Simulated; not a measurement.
## Run on GdP (Fm-3m) — parallel moments

Theory: DFT, PBE, all-electron LAPW, scalar-relativistic.

Command: `dft run input.yaml --threads 2 --pin off --max-ram 6144MiB --backend cpu --events-out ev --progress --plain --runs-dir out`

```yaml
crystal:
  lattice:
    - [0.0, 2.8699375197, 2.8699375197]
    - [-2.8699375197, 2.8699375197, 0.0]
    - [-2.8699375197, -2.8699375197, 5.7398750394]
  atoms:
    - { symbol: Gd, position: [0.0, 0.0, 0.0], spin: 7.0 }
    - { symbol: Gd, position: [0.0, 0.5, 0.5], spin: 7.0 }
    - { symbol: P, position: [0.5, 0.25, 0.75] }
    - { symbol: P, position: [0.5, 0.75, 0.25] }
magnetization:
  spin_polarized: true
kpoints:
  mp_grid: { grid: [8, 8, 8] }
scf:
  occupations: { method: fermi_dirac, width: 0.05 }
hamiltonian:
  xc: pbe
  pseudopotentials: { kind: all_electron, lapw: { basis_error: 0.001 } }
output:
  forces: true
  stress: true
  eigenvalues: true
  populations: true
```

The program prints:

```
Gd: projections on atomic orbitals take those of the free atom 1s2 2s2 2p6 3s2 3p6 3d10 4s2 4p6 4d10 4f7 5s2 5p6 5d1 6s2, of charge +0.00 (hamiltonian.pseudopotentials.projection_atoms)
P: projections on atomic orbitals take those of the free atom 1s2 2s2 2p6 3s2 3p3, of charge +0.00 (hamiltonian.pseudopotentials.projection_atoms)
LAPW: plane waves up to 7.046 Å⁻¹, error target 1.0e-3 eV per atom; small_component_spin mean_spin; P in spheres of 1.213 Å, 13 of its electrons in bands, Dirac shells []; Gd in spheres of 1.657 Å, 34 of its electrons in bands, Dirac shells [] (how accurate: hamiltonian.pseudopotentials.lapw.basis_error, Limitations)
Engine: dft
Pseudopotentials: kind: all_electron
Pseudopotential: Gd, LAPW, valence charge 34, lapw/all_electron/scalar/gaussian/Gd, Koelling and Harmon's equation, gaussian nucleus
Pseudopotential: P, LAPW, valence charge 13, lapw/all_electron/scalar/gaussian/P, Koelling and Harmon's equation, gaussian nucleus
Functional definition: PBE
  parameter kappa = 0.804
  parameter beta = 0.06672455060314922
  exchange = pbe_x(kappa = kappa, mu = beta*pi^2/3)
  correlation = pbe_c(beta = beta)
Crystal: 4 atoms, lattice volume = 94.553 Å³
Basis set: ecut = 189.16074326770251 eV, 555 PW (Γ), exchange–correlation at level 2
Bands: 65, of which v1, the nominal top of the filled ones, is band 47 counted from 1 (46 counted from 0)
Symmetry: 24 space group operations
Space group: Fm-3m (ITA 225), of the structure as read, at distance tolerance 4.6e-5 Å
Magnetic group: BNS 225.116 (UNI 1618), of the structure as read, at distance tolerance 4.6e-5 Å
k-points: 65 of 512
Non-local potential: Gd, projectors of the file, none
Non-local potential: P, projectors of the file, none
Initial density: superposition of atomic densities (chi_scale 0.1, normalization cell, long waves kept (reshape's long-wave potential 0.00 eV rms))
Starting moments: Σ|m| = 14 μB on 2 of 4 sites
Initial wavefunctions: plane waves of lowest kinetic energy (no species holds an atomic orbital)
Functional: x = pbe(κ = 0.804, μ = 0.2195149727645171), c = pbe(β = 0.06672455060314922)
iter 1 solved again at ethr=2.67e-3 eV; its pass at ethr=1.00e-1 eV (dr2=2.51e0 eV) is discarded
SCF iter   1: F=—  HF=-632011.348588 eV  |F-HF|=—  |Δ(HF+E_count)|=         —  Δρ=1.94e-2 (↑1.61e-2 ↓1.94e-2)  dr2=2.51e0  dr2_m=2.58e-3  M=13.999 μB ∫|m|=14.228 μB  β_m=0.30  ethr=2.67e-3  ⟨swp⟩=2.0  Hψ=51740  notcnv=0
Mixer restart at iter 1: flushing history
preconditioner: auto → Kerker (q_TF=auto, 2.726 Å⁻¹)  [metal: Δε(μ)=0.103 eV  Ē_g=12.165 eV  σ=0.050 eV  W_gap=0.43  n_scr=28 (ndim 8)  ℏωp=24.7 eV  f_vac=0.000  D(μ)=0.18/eV (n_scr^D=0)]
[...]
the basis was enlarged: its passes take 25.5 MiB over the memory plan, 2 of 2 planned eigensolver slots
[...]
SCF iter   8: F=—  HF=-632011.029779 eV  |F-HF|=—  |Δ(HF+E_count)|=   3.06e-5  Δρ=2.52e-5 (↑2.42e-5 ↓2.52e-5)  dr2=2.57e-6  dr2_m=2.02e-9  M=13.977 μB ∫|m|=14.276 μB  β_m=0.93  ethr=4.28e-8  ⟨swp⟩=3.0  Hψ=24425  notcnv=0
SCF iter   9: F=—  HF=-632011.029781 eV  |F-HF|=—  |Δ(HF+E_count)|=   2.17e-6  Δρ=5.67e-6 (↑5.03e-6 ↓5.67e-6)  dr2=1.78e-7  dr2_m=1.62e-9  M=13.977 μB ∫|m|=14.277 μB  β_m=0.97  ethr=2.73e-9  ⟨swp⟩=3.0  Hψ=24637  notcnv=0
SCF iter  10: F=—  HF=-632011.029781 eV  |F-HF|=—  |Δ(HF+E_count)|=   7.29e-8  Δρ=2.04e-6 (↑2.04e-6 ↓2.02e-6)  dr2=2.82e-8  dr2_m=1.81e-11  M=13.977 μB ∫|m|=14.277 μB  β_m=0.98  ethr=1.89e-10  ⟨swp⟩=2.1  Hψ=23848  notcnv=0
[...]
Entropy (-TS):   -0.003580 eV (-0.895 meV/atom)
Fermi energy:    12.772031 eV
--- Per-component energies (eV) ---
  E_band       = -7434.136262
  E_kinetic    = 685435.153389
  E_xc         = -14875.312078
  E_electrostatic = -1302570.867512  (all electrons and nuclei)
  E_smearing   = -0.003580  (= −TS)
  E_closure    = 0.000000  (closes the sum)
  E_atoms      = -631965.606155  (free atoms, spherical and without spin; not in F)
  Σ components = -632011.029781   (vs F -632011.029781, Δ=0.00e0)
  Basis errors (estimates in eV, not in F): energy 3.6e-4 per atom: plane waves 3.1e-4 (1.7e-4 summed), levels above the bands 4.0e-59, relativity 1.3e-7, radial functions 5.1e-5, core shells 3.6e-8; eigenvalues (radial functions only) 2.0e-6; not estimated: angular momenta, meshes, grids; target (lapw.basis_error) 1.0e-3; muffin-tin radii P 1.213 Å, Gd 1.657 Å
--- Forces (eV/Å), atoms counted from 1 ---
  atom   1  Gd     0.00000000    -0.00000000    -0.00000000
  atom   2  Gd     0.00000000    -0.00000000    -0.00000000
  atom   3  P      0.00000000     0.00000000     0.00000000
  atom   4  P      0.00000000     0.00000000     0.00000000
  max |Σ_I F_I| component: 5.42e-31 eV/Å
--- Stress (GPa, compression-positive) ---
       -0.276045      -0.014855       0.014855
       -0.014855      -0.276045       0.014855
        0.014855       0.014855      -0.276045
  P = ⅓ Tr σ = -0.2760 GPa (-2.760 kbar)
--- Band table (eV; the first three rows and the last of 130) ---
  k-point 0 ↑: bands = ["-258.6001", "-258.6001", "-258.6000", "-258.6000", "-258.6000", "-258.6000", "-154.1714", "-154.1714", "-130.1431", "-130.1431", "-130.1430", "-130.1430", "-130.1430", "-130.1430", "-130.1035", "-130.1035", "-130.1035", "-130.1035", "-104.6410", "-104.6410", "-104.6407", "-104.6407", "-104.6407", "-104.6407", "-31.7473", "-31.7336", "-9.3537", "-9.0928", "-9.0928", "-9.064 …
  k-point 1 ↑: bands = ["-258.6001", "-258.6001", "-258.6000", "-258.6000", "-258.6000", "-258.6000", "-154.1714", "-154.1714", "-130.1431", "-130.1431", "-130.1430", "-130.1430", "-130.1430", "-130.1430", "-130.1035", "-130.1035", "-130.1035", "-130.1035", "-104.6410", "-104.6410", "-104.6407", "-104.6407", "-104.6407", "-104.6407", "-31.7468", "-31.7341", "-9.3432", "-9.0917", "-9.0917", "-9.076 …
  k-point 2 ↑: bands = ["-258.6001", "-258.6001", "-258.6000", "-258.6000", "-258.6000", "-258.6000", "-154.1714", "-154.1714", "-130.1431", "-130.1431", "-130.1430", "-130.1430", "-130.1430", "-130.1430", "-130.1035", "-130.1035", "-130.1035", "-130.1035", "-104.6410", "-104.6410", "-104.6407", "-104.6407", "-104.6407", "-104.6407", "-31.7453", "-31.7356", "-9.3130", "-9.1086", "-9.0886", "-9.088 …
  k-point 64 ↓: bands = ["-252.6328", "-252.6328", "-252.6326", "-252.6326", "-252.6326", "-252.6326", "-154.1866", "-154.1866", "-124.2190", "-124.2190", "-124.2189", "-124.2189", "-124.2189", "-124.2189", "-124.2164", "-124.2164", "-124.2164", "-124.2164", "-104.6611", "-104.6611", "-104.6607", "-104.6607", "-104.6607", "-104.6607", "-28.6573", "-28.6548", "-7.1558", "-7.0823", "-7.0392", "-6.94 …
--- Löwdin populations: 4 sites ---
  site symbol       q [e]    m [muB]
     0     Gd     63.5311     7.0970
     1     Gd     63.5311     7.0970
     2      P     15.4321    -0.1119
     3      P     15.4321    -0.1119
  spilling = 0.000466 (of n_electrons = 158.000000)
```

populations.tsv:

```
# site	symbol	l	j	q_up	q_dn
# orbitals = lowdin
# n_electrons = 158.000000
# spilling = 0.000466
# projection_atom_Gd: 1s2 2s2 2p6 3s2 3p6 3d10 4s2 4p6 4d10 4f7 5s2 5p6 5d1 6s2
# projection_atom_P: 1s2 2s2 2p6 3s2 3p3
0	Gd	0_1S	-	1.000000	1.000000
0	Gd	0_2S	-	0.999993	0.999994
0	Gd	0_3S	-	0.999914	0.999912
0	Gd	0_4S	-	0.999061	0.999068
0	Gd	0_5S	-	0.982451	0.985662
0	Gd	0_6S	-	0.228560	0.216506
0	Gd	1_2P	-	3.000000	3.000000
0	Gd	1_3P	-	2.999999	2.999999
0	Gd	1_4P	-	2.999956	2.999957
0	Gd	1_5P	-	2.993386	2.989598
0	Gd	2_3D	-	4.999998	4.999998
0	Gd	2_4D	-	4.999962	4.999963
0	Gd	2_5D	-	1.120891	0.920123
0	Gd	3_4F	-	6.989881	0.106291
1	Gd	0_1S	-	1.000000	1.000000
1	Gd	0_2S	-	0.999993	0.999994
1	Gd	0_3S	-	0.999914	0.999912
1	Gd	0_4S	-	0.999061	0.999068
1	Gd	0_5S	-	0.982451	0.985662
1	Gd	0_6S	-	0.228560	0.216506
1	Gd	1_2P	-	3.000000	3.000000
1	Gd	1_3P	-	2.999999	2.999999
1	Gd	1_4P	-	2.999956	2.999957
1	Gd	1_5P	-	2.993386	2.989598
1	Gd	2_3D	-	4.999998	4.999998
1	Gd	2_4D	-	4.999962	4.999963
1	Gd	2_5D	-	1.120891	0.920123
1	Gd	3_4F	-	6.989881	0.106291
2	P	0_1S	-	0.999922	0.999921
2	P	0_2S	-	0.994244	0.994162
2	P	0_3S	-	0.746083	0.755562
2	P	1_2P	-	2.999202	2.999168
2	P	1_3P	-	1.920630	2.023198
3	P	0_1S	-	0.999922	0.999921
3	P	0_2S	-	0.994244	0.994162
3	P	0_3S	-	0.746083	0.755562
3	P	1_2P	-	2.999202	2.999168
3	P	1_3P	-	1.920630	2.023198
```

Site moments (μB): Gd1 7.01, Gd2 7.01, P3 -0.07, P4 -0.07. Cell moment 13.98 μB.

The magnetic group in the log treats spin as a scalar label, without spin–orbit coupling.

Without U a semilocal functional puts the f levels too near the Fermi level, which can change moments and the order of magnetic states; site and cell moments are spin moments. Spin–orbit coupling is left out although heavy atoms are present. With open f shells a run can end in a state that isn't the lowest. The magnetic state is the one that this cell and start allow. It needn't be the compound's measured order, which may need a larger cell or be absent.

It took 2.3 min on 2 threads of Arm Neoverse N1, on a shared host, peak memory 1.1 GiB.
